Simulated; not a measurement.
The following input was run with an electronic-structure code.

```yaml
crystal:
  lattice:
    - [2.99016, -0.02361, 0.0]
    - [-0.02361, 2.96637, 0.0]
    - [0.0, 0.0, 3.456895]
  atoms:
    - { symbol: Nb, position: [0.0, 0.0, 0.0] }
    - { symbol: Ru, position: [0.5, 0.5, 0.5] }
basis:
  ecutwfc: 420
kpoints:
  mp_grid: { grid: [12, 12, 10] }
hamiltonian:
  xc: pbesol
scf:
  occupations: { method: gaussian, width: 0.1 }
output:
  forces: true
  stress: true
  eigenvalues: true
  populations: true
```

It can be run as
```bash
dft run input.yaml --threads 1 --pin off --backend cpu --events-out ev --progress --plain --runs-dir out  # memory cap (--max-ram) not shown
```

Method: DFT PBEsol, scalar-relativistic, plane waves, PAW.

From the run's log, abridged (iterations and final results):

```
SCF iter   1: F=—  HF=-10312.286600 eV  |F-HF|=—  |Δ(HF+E_count)|=         —  Δρ=6.39e-3  dr2=9.25e-3  ethr=1.77e-3  ⟨swp⟩=5.0  Hψ=34394  notcnv=0
SCF iter   2: F=—  HF=-10312.285910 eV  |F-HF|=—  |Δ(HF+E_count)|=   6.90e-4  Δρ=3.87e-3  dr2=5.14e-3  ethr=3.19e-5  ⟨swp⟩=2.1  Hψ=17467  notcnv=0
SCF iter   3: F=—  HF=-10312.284865 eV  |F-HF|=—  |Δ(HF+E_count)|=   1.04e-3  Δρ=5.99e-4  dr2=1.33e-4  ethr=1.77e-5  ⟨swp⟩=2.2  Hψ=11266  notcnv=0
SCF iter   4: F=—  HF=-10312.284847 eV  |F-HF|=—  |Δ(HF+E_count)|=   1.78e-5  Δρ=2.25e-4  dr2=1.73e-5  ethr=4.59e-7  ⟨swp⟩=2.3  Hψ=13690  notcnv=0
SCF iter   5: F=—  HF=-10312.284887 eV  |F-HF|=—  |Δ(HF+E_count)|=   4.00e-5  Δρ=3.89e-5  dr2=4.00e-7  ethr=5.97e-8  ⟨swp⟩=2.4  Hψ=13516  notcnv=0
SCF iter   6: F=-10312.284887 eV  HF=-10312.284887 eV  |F-HF|=2.25e-9  |Δ(HF+E_count)|=   8.27e-8  Δρ=5.48e-6  dr2=6.14e-9  ethr=3.45e-10  ⟨swp⟩=4.9  Hψ=31906  notcnv=0
SCF 1 converged in 6 iterations: F = -10312.284887 eV  dr2 = 6.14e-9
SCF converged after 6 iterations
Free energy (F): -10312.284887 eV
Harris-Foulkes:  -10312.284887 eV  (|F-HF|=2.25e-9)
Internal energy: -10312.271093 eV  (E = F + TS)
E sigma→0 (E₀):  -10312.277990 eV
Entropy (-TS):   -0.013794 eV (-6.897 meV/atom)
Fermi energy:    21.242198 eV
--- Per-component energies (eV) ---
  E_band       = -121.324397
  E_kinetic    = 912.156984
  E_local      = -2020.990104  (includes V_loc(G=0)·N_el)
  E_nonlocal   = 465.837596
  E_hartree    = 653.115912
  E_xc         = -365.140722
  E_vxc        = -452.721383  (∫ρ·V_xc dr)
  E_paw        = -6417.414606  (= ΣΔE_a)
  E_vpaw       = -331.839233  (= ΣTr[D̂ρ^β])
  E_aug_tail   = -0.000190  (compensation charges beyond the density's cutoff)
  E_ewald      = -3540.277969
  E_core_change = 0.442005  (= ΣΔE_core)
  E_smearing   = -0.013794  (= −TS)
--- Forces (eV/Å), atoms counted from 1 ---
  atom   1  Nb     0.00000000     0.00000000     0.00000000
  atom   2  Ru     0.00000000     0.00000000     0.00000000
--- Stress (GPa, compression-positive) ---
        3.423541       0.788854       0.000000
        0.788854       4.370525       0.000000
        0.000000       0.000000       0.073199
  P = ⅓ Tr σ = 2.6224 GPa (26.224 kbar)
--- Band table (eV; the first three rows and the last of 444) ---
  k-point 0: bands = ["-51.3778", "-33.8490", "-21.4402", "-21.3341", "-21.3114", "-9.8661", "-9.6379", "-9.6044", "13.8604", "15.4628", "15.7882", "18.9037", "19.1295", "20.2314", "21.3637", "23.1171", "25.1633", "25.2765", "25.5159"]
  k-point 1: bands = ["-51.3775", "-33.8488", "-21.4413", "-21.3333", "-21.3107", "-9.8875", "-9.6393", "-9.6056", "14.0438", "15.5949", "15.8766", "18.9574", "19.1711", "20.2796", "21.1539", "23.0559", "24.8846", "25.0661", "25.0948"]
  k-point 2: bands = ["-51.3769", "-33.8485", "-21.4441", "-21.3312", "-21.3088", "-9.9433", "-9.6431", "-9.6087", "14.5681", "15.9595", "16.1374", "19.1172", "19.2968", "20.4138", "20.5938", "22.8336", "24.0230", "24.1775", "24.8062"]
  k-point 443: bands = ["-51.3424", "-33.7053", "-21.5034", "-21.5009", "-21.4279", "-10.2370", "-10.2165", "-9.9360", "17.6168", "17.9454", "18.2075", "18.2986", "18.7893", "18.9248", "20.9958", "22.0561", "24.3426", "25.9477", "29.4230"]
--- Löwdin populations: 2 sites ---
  site symbol q [e]
     0     Nb     12.8754
     1     Ru     15.9714
  spilling = 0.005284 (of n_electrons = 29.000000)
```

The run converged.

The PBEsol single point behind this (2 atoms in its input) took 12 s of wall time on one thread (processor not recorded). The program was a development build.
